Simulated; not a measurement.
**How much do the gradients of AlH3 with Sc replacing Al depend on the method?**

Cell: a supercell of AlH3 (space group R-3c) built from a structure deposited in the COD, with the ions relaxed around the defect (PBE).

Space group R-3:H (No. 148); a = 8.8618, c = 11.7744 Å, γ = 120.00°.

```csv
site,Wyckoff,site symmetry,x,y,z
Sc,3a,-3.,0.0000,0.0000,0.0000
Al2,9e,-1,0.1667,0.8333,0.3333
Al5,3b,-3.,0.0000,0.0000,0.5000
Al6,9d,-1,0.8333,0.1667,0.1667
H9,18f,1,0.9808,0.1495,0.5813
H10,18f,1,0.5090,0.6650,0.5731
H11,18f,1,0.9934,0.6508,0.5921
H12,18f,1,0.8189,0.8235,0.2474
```

One atom of each set is listed; the run and its k-mesh use a cell of 32 atoms with edges of 6.45, 6.45, 6.45 Å.

First run. Method: Kohn–Sham DFT, PBE, plane waves and PAW, scalar-relativistic, 420 eV cutoff, Γ-centred 3×3×3 k-points, Fermi–Dirac smearing 0.01 eV.

```csv
site,V_zz (10²¹ V/m²),η
Sc,-0.28,0.00
Al2,0.32,0.15
Al5,0.11,0.00
Al6,-2.16,0.04
H9,1.29,0.16
H10,1.10,0.25
H11,1.13,0.21
H12,1.17,0.19
```

Second run. The same atoms and settings, except that the functional is r2SCAN and the cutoff is 500 eV.

Problem. Given the first result, estimate the second.

Solution. 

| site | V_zz | η | change of V_zz |
| --- | --- | --- | --- |
| Sc | -0.31 | 0.00 | -0.03 |
| Al2 | 0.31 | 0.13 | -0.01 |
| Al5 | 0.12 | 0.00 | +0.01 |
| Al6 | -2.14 | 0.03 | +0.02 |
| H9 | 1.31 | 0.15 | +0.02 |
| H10 | 1.12 | 0.24 | +0.02 |
| H11 | 1.14 | 0.20 | +0.01 |
| H12 | 1.18 | 0.18 | +0.01 |

The largest change of V_zz is on Sc, from -0.28 to -0.31. In per cent, |V_zz| changes by -1 on Al, +1 to +2 on H (all sites that start above 0.5).

The defect repeats with the cell of 32 atoms, so it feels its images: sites between two images don't show the values beside a lone defect, and zeros or small values of η there can come from the images' arrangement. Al and H carry a gradient in the pure host already, so the values there aren't the defect's effect alone. The relaxation keeps the site symmetry -3 of the start, so the impurity can't leave its site; a start off the site could end lower.
For the second run: With these PAW files V_zz is typically within 2 to 3 % of all-electron values, but misses above 10 % occur on Al.

Time and hardware: two timed runs behind this (inputs of 32 atoms) took 30 s of wall time each, on one thread of Arm Neoverse V1. Launch command: `dft run input.yaml --threads 1 --pin off --max-ram 2560MiB --backend cpu --events-out ev --progress --plain --runs-dir out`. The machines were shared, and the program was a development build.
